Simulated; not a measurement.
## Debugging a calculation of GeSbTe3

Someone meant to compute GeSbTe3 with PBEsol, plane waves and PAW and wrote this input.

```yaml
crystal:
  lattice:
    - [2.1034800504, 1.2144447733, 9.8714625907]
    - [-2.1034800504, 1.2144447733, 9.8714625907]
    - [0.0, -2.4288895466, 9.8714625907]
  atoms:
    - { symbol: Ge, position: [0.597823, 0.597823, 0.597823] }
    - { symbol: Sb, position: [0.3977, 0.3977, 0.3977] }
    - { symbol: Te, position: [0.99836, 0.99836, 0.99836] }
    - { symbol: Te, position: [0.792575, 0.792575, 0.792575] }
    - { symbol: Te, position: [0.213543, 0.213543, 0.213543] }
basis:
  ecutwfc: 420
kpoints:
  mp_grid: { grid: [12, 12, 12] }
hamiltonian:
  xc: pbesol
scf:
  occupations: { method: fixed }
output:
  forces: true
  stress: true
  eigenvalues: true
```

Command:

```bash
dft run input.yaml --threads 1 --pin off --max-ram 2560MiB --backend cpu --events-out ev --progress --plain --runs-dir out
```

The program printed:

```text
Error: inconsistent input (scf.occupations.method, magnetization): a σ = 0 step fill (method: fixed, or a smearing width below the step floor) cannot realise an odd electron count (77) without a locked total moment — the per-k integer fill puts the same N_el/2 bands in each spin channel …
```

Problem. Name the fault and the cure.

Solution. The fault is fixed occupations on a metal. Without a lock, fixed occupations put as many bands into one spin channel as into the other, which a net moment or an odd electron count rules out, and in a metal no fixed count holds at every k-point. The cure is a smearing.

Mended input, as a difference:

```diff
 scf:
-  occupations: { method: fixed }
+  occupations: { method: gaussian, width: 0.1 }
```

Result of the mended run: a pressure of -2.42 GPa, no gap.

The mended run took 84 s on 1 thread of Oxide Virtual Turin-like Processor (Zen 5) (shared host), peak memory 1.1 GiB.